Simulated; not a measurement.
This session for a band structure of ZnGeP2, space group P-4m2 with the program through its Python package holds a mistake.

Notebook, run cell by cell (the value of a cell's last expression is shown):

**Cell 1**
```python
import dft as az
from ase import Atoms
import matplotlib.pyplot as plt
import numpy as np
```

**Cell 2**
```python
atoms = Atoms(
    ["Zn", "Ge", "P", "P"],
    scaled_positions=[
        (0.0, 0.0, 0.0),
        (0.5, 0.5, 0.5),
        (0.0, 0.5, 0.24621),
        (0.5, 0.0, 0.75379),
    ],
    cell=[
        (3.846949, 0.0, 0.0),
        (0.0, 3.846949, 0.0),
        (0.0, 0.0, 5.515971),
    ],
    pbc=True,
)
zngep2 = az.Crystal.from_ase(atoms)
```

**Cell 3**
```python
# high-symmetry points in fractions of the reciprocal vectors
path = [
    ("G", (0.0, 0.0, 0.0)),
    ("X", (0.0, 0.5, 0.0)),
    ("M", (0.5, 0.5, 0.0)),
    ("G", (0.0, 0.0, 0.0)),
    ("Z", (0.0, 0.0, 0.5)),
    ("R", (0.0, 0.5, 0.5)),
    ("A", (0.5, 0.5, 0.5)),
]
calculation = (
    zngep2.calculation()
    .functional("lda")
    .kpoints(6, 6, 4)
    .occupations("Fixed")
    .band_structure([point for _, point in path], intervals=8)
    .scf(extra_bands=10)
)
out = calculation.run(threads=1)
summary = out.report
```
Output:
```text
DeckWarning: basis.ecutwfc = 420 eV, auto-derived from the records' recommended cutoffs: set by Zn (normal level)
RunWarning: iter 1: σ=0 fill of 18 bands saw a band overlap (occupied 7.0356 eV > unoccupied 6.9869 eV) — on an unconverged iterate often a transient of an unconverged empty band; one that stands at the close is told there (band_overlap_at_count); if the run fails to converge, the spectrum is likely genuinely metallic [...]
RunWarning: the bands overlap at the fill by count (18 filled at each k-point of a channel): the highest filled level, 7.006580 eV at k-index 0, stands 0.0362 eV over the lowest empty one, 6.970345 eV at k-index 11, so that a fill of the lowest levels lies lower and no gap is reported. A metal, or a carrier in a [...]
```

**Cell 4**
```python
summary["published_state_doubts"]
```
Output:
```text
['band_overlap_at_count']
```

**Cell 5**
```python
summary["converged"], summary["free_energy_ev"]
```
Output:
```text
(True, -8914.570348775893)
```

**Cell 6**
```python
print("%-22s %14.5f eV" % ("F = E - TS", summary["free_energy_ev"]))
print("%-22s %14.5f eV" % ("E", summary["internal_energy_ev"]))
print("%-22s %14.5f eV" % ("Harris-Foulkes", summary["harris_foulkes_ev"]))
print("%-22s %14.5f eV" % ("Fermi level", summary["fermi_energy_ev"]))
```
Output:
```text
F = E - TS                -8914.57035 eV
E                         -8914.57035 eV
Harris-Foulkes            -8914.57035 eV
Fermi level                   7.00658 eV
```

**Cell 7**
```python
bands = out.band_structure()
fermi = bands.fermi_energy_ev
print(f"zero of the bands: {fermi:.3f} eV, the Fermi level found on the SCF mesh")
reciprocal = 2 * np.pi * np.linalg.inv(out.lattice.cell_ang).T
steps = np.linalg.norm(np.diff(bands.kpoints_frac @ reciprocal, axis=0), axis=1)
distance = np.concatenate([[0], np.cumsum(steps)])
fig, ax = plt.subplots(figsize=(5, 4))
for channel, colour in zip(bands.channels, ("C0", "C3")):
    ax.plot(distance, channel.eigenvalues_ev - fermi, colour, lw=1)
ax.set_xticks(distance[::8], [label for label, _ in path])
ax.set(ylim=(-6, 6), ylabel="E - E_F (eV)", xlim=(0, distance[-1]))
ax.grid(axis="x")
fig.savefig("bands.png", dpi=100)
first = bands.channels[0].eigenvalues_ev - fermi
near = np.argsort(np.abs(first.mean(axis=0)))[:4]
for band in sorted(near):
    print(f"band {band + 1}: {first[:, band].min():.3f} to {first[:, band].max():.3f} eV")
```
Output:
```text
zero of the bands: 7.007 eV, the Fermi level found on the SCF mesh
band 17: -3.783 to 0.000 eV
band 18: -3.235 to 0.000 eV
band 19: -0.036 to 3.026 eV
band 20: 0.841 to 4.146 eV
```

The session ran to its end, but the result can't be trusted. Why?

The fault: fixed occupations, though the bands overlap at this level of theory. Mended:

```diff
--- before
+++ after
@@
     .kpoints(6, 6, 4)
-    .occupations("Fixed")
+    .occupations("fermi_dirac", width=0.1)
     .band_structure([point for _, point in path], intervals=8)
```

Run as a notebook:

(earlier cells as before)

**Cell 3**
```python
# high-symmetry points in fractions of the reciprocal vectors
path = [
    ("G", (0.0, 0.0, 0.0)),
    ("X", (0.0, 0.5, 0.0)),
    ("M", (0.5, 0.5, 0.0)),
    ("G", (0.0, 0.0, 0.0)),
    ("Z", (0.0, 0.0, 0.5)),
    ("R", (0.0, 0.5, 0.5)),
    ("A", (0.5, 0.5, 0.5)),
]
calculation = (
    zngep2.calculation()
    .functional("lda")
    .kpoints(6, 6, 4)
    .occupations("fermi_dirac", width=0.1)
    .band_structure([point for _, point in path], intervals=8)
    .scf(extra_bands=10)
)
out = calculation.run(threads=1)
summary = out.report
```
Output:
```text
DeckWarning: basis.ecutwfc = 420 eV, auto-derived from the records' recommended cutoffs: set by Zn (normal level)
```

**Cell 4**
```python
summary["published_state_doubts"]
```
Output:
```text
[]
```

**Cell 5**
```python
summary["converged"], summary["free_energy_ev"]
```
Output:
```text
(True, -8914.577202633376)
```

**Cell 6**
```python
print("%-22s %14.5f eV" % ("F = E - TS", summary["free_energy_ev"]))
print("%-22s %14.5f eV" % ("E", summary["internal_energy_ev"]))
print("%-22s %14.5f eV" % ("Harris-Foulkes", summary["harris_foulkes_ev"]))
print("%-22s %14.5f eV" % ("Fermi level", summary["fermi_energy_ev"]))
```
Output:
```text
F = E - TS                -8914.57720 eV
E                         -8914.56809 eV
Harris-Foulkes            -8914.57720 eV
Fermi level                   7.04993 eV
```

**Cell 7**
```python
bands = out.band_structure()
fermi = bands.fermi_energy_ev
print(f"zero of the bands: {fermi:.3f} eV, the Fermi level found on the SCF mesh")
reciprocal = 2 * np.pi * np.linalg.inv(out.lattice.cell_ang).T
steps = np.linalg.norm(np.diff(bands.kpoints_frac @ reciprocal, axis=0), axis=1)
distance = np.concatenate([[0], np.cumsum(steps)])
fig, ax = plt.subplots(figsize=(5, 4))
for channel, colour in zip(bands.channels, ("C0", "C3")):
    ax.plot(distance, channel.eigenvalues_ev - fermi, colour, lw=1)
ax.set_xticks(distance[::8], [label for label, _ in path])
ax.set(ylim=(-6, 6), ylabel="E - E_F (eV)", xlim=(0, distance[-1]))
ax.grid(axis="x")
fig.savefig("bands.png", dpi=100)
first = bands.channels[0].eigenvalues_ev - fermi
near = np.argsort(np.abs(first.mean(axis=0)))[:4]
for band in sorted(near):
    print(f"band {band + 1}: {first[:, band].min():.3f} to {first[:, band].max():.3f} eV")
```
Output:
```text
zero of the bands: 7.050 eV, the Fermi level found on the SCF mesh
band 17: -3.827 to -0.050 eV
band 18: -3.286 to -0.050 eV
band 19: -0.077 to 2.983 eV
band 20: 0.802 to 4.100 eV
```

Caveats:
- Total energies depend on the potentials; only differences at equal settings carry meaning. A total without «per atom» is that of the whole cell that was run.
- The mesh is modest for a metal, so energies can be off by several to tens of meV an atom and pressures by half a GPa or more; differences at equal mesh fare better.
- The zero of the levels is a convention of the potentials, so an absolute Fermi energy is no work function.
- This cell is a computed structure, which may not be the phase found in nature.
- Gaps and levels are Kohn-Sham values on a finite set of k-points, without spin-orbit coupling.
- Warnings are shown shortened and without file and line.
- It ran for 15 s on 1 thread of Arm Neoverse V1, on a shared host, peak memory 0.44 GiB.
